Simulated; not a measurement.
## GaAs: a sublattice moved along a line

All numbers below come from DFT PBE, scalar-relativistic, plane waves, PAW. Cutoff 420 eV, Γ-centred 10×10×10 k-points, Gaussian smearing of 0.05 eV. No spin polarisation. Energies are free energies at this smearing, counted from the undisturbed cell; pressure is positive in compression.

Reference structure (as given, not relaxed at this level; it stands at 3.3 GPa):

```
CELL_PARAMETERS angstrom
0.00000 2.82685 2.82685
2.82685 0.00000 2.82685
2.82685 2.82685 0.00000
ATOMIC_POSITIONS crystal
Ga 0.00000 0.00000 0.00000
As 0.75000 0.75000 0.75000
```

Every As atom is moved by x along the Cartesian unit vector (0.577, -0.577, -0.577); the cell and all other atoms stay fixed.

| x (Å) | ΔE (meV/cell) | force along x on the moved atoms (eV/Å) | pressure (GPa) | gap on the mesh (eV) |
| --- | --- | --- | --- | --- |
| -0.2000 | 150.6 | 1.32 | 4.2 | 0.06 |
| -0.1500 | 90.0 | 1.09 | 3.8 | 0.08 |
| -0.1000 | 42.4 | 0.80 | 3.5 | 0.20 |
| -0.0500 | 11.2 | 0.44 | 3.4 | 0.35 |
| 0.0000 | 0.0 | 0.00 | 3.3 | 0.52 |
| 0.0500 | 12.5 | -0.51 | 3.4 | 0.43 |
| 0.1000 | 52.8 | -1.11 | 3.6 | 0.34 |
| 0.1500 | 125.2 | -1.80 | 4.1 | 0.26 |
| 0.1750 | 175.0 | -2.19 | 4.4 | 0.22 |
| 0.2000 | 234.8 | -2.60 | 4.8 | 0.18 |

Cost: 10 of the runs behind this (PBE single point; inputs of 2 atoms) took 4.1 to 9.7 s of wall time each (median 6.8 s), on one thread of Arm Neoverse V1 or Intel Xeon Platinum 8259CL (Skylake/Cascade Lake). The hosts were shared with other jobs. The program was a development build.
